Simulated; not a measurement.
Relax this structure to zero stress and force, keeping its symmetry:

```cif
data_structure
_symmetry_space_group_name_H-M 'Pm-3m'
_symmetry_Int_Tables_number 221
_cell_length_a 3.9872
_cell_length_b 3.9872
_cell_length_c 3.9872
_cell_angle_alpha 90.000
_cell_angle_beta 90.000
_cell_angle_gamma 90.000
_cell_volume 63.39
loop_
_atom_site_label
_atom_site_type_symbol
_atom_site_symmetry_multiplicity
_atom_site_Wyckoff_symbol
_atom_site_fract_x
_atom_site_fract_y
_atom_site_fract_z
_atom_site_occupancy
Li1 Li 3 d 0.50000 0.00000 0.00000 1
Br1 Br 1 b 0.50000 0.50000 0.50000 1
O1 O 1 a 0.00000 0.00000 0.00000 1
```

Level of theory: DFT PBE+D3(BJ), scalar-relativistic, plane waves, PAW.

Plane waves to 420 eV, a k mesh through Γ of 6×6×6 on the computed 5-atom cell and Gaussian smearing (0.02 eV); no spin polarisation.

Problem. What does it relax to?

Solution. The volume goes down by 0.81 Å³/atom to 11.87 Å³/atom, and the energy falls by 8.6 meV/atom. Final structure:
```
Li Br O
1.0
     3.90044    0.00000    0.00000
     0.00000    3.90044    0.00000
     0.00000    0.00000    3.90044
Li Br O
3 1 1
Direct
  0.50000 0.00000 0.00000
  0.00000 0.50000 0.00000
  0.00000 0.00000 0.50000
  0.50000 0.50000 0.50000
  0.00000 0.00000 0.00000
```

Course of the relaxation (steps run on the plane waves of an earlier cell, and the basis is chosen afresh near the end, so energy and pressure can step there; trial steps that raised the energy were taken back; energies are free energies):

| step | E − E_final (meV/atom) | P (GPa) | V (Å³/atom) |
| --- | --- | --- | --- |
| 1 | 8.6 | -3.23 | 12.68 |
| 2 | 1.0 | -1.35 | 12.19 |
| 3 | -0.7 | 0.13 | 11.86 |
| 4 | -0.7 | -0.01 | 11.89 |
| 5 | 0.0 | -0.11 | 11.89 |
| 6 | 0.0 | 0.00 | 11.87 |
| 7 | 0.0 | 0.00 | 11.87 |

The PBE+D3(BJ) cell relaxation behind this (5 atoms in its input) needed 12 s on one thread (processor not recorded). The program was a development build.
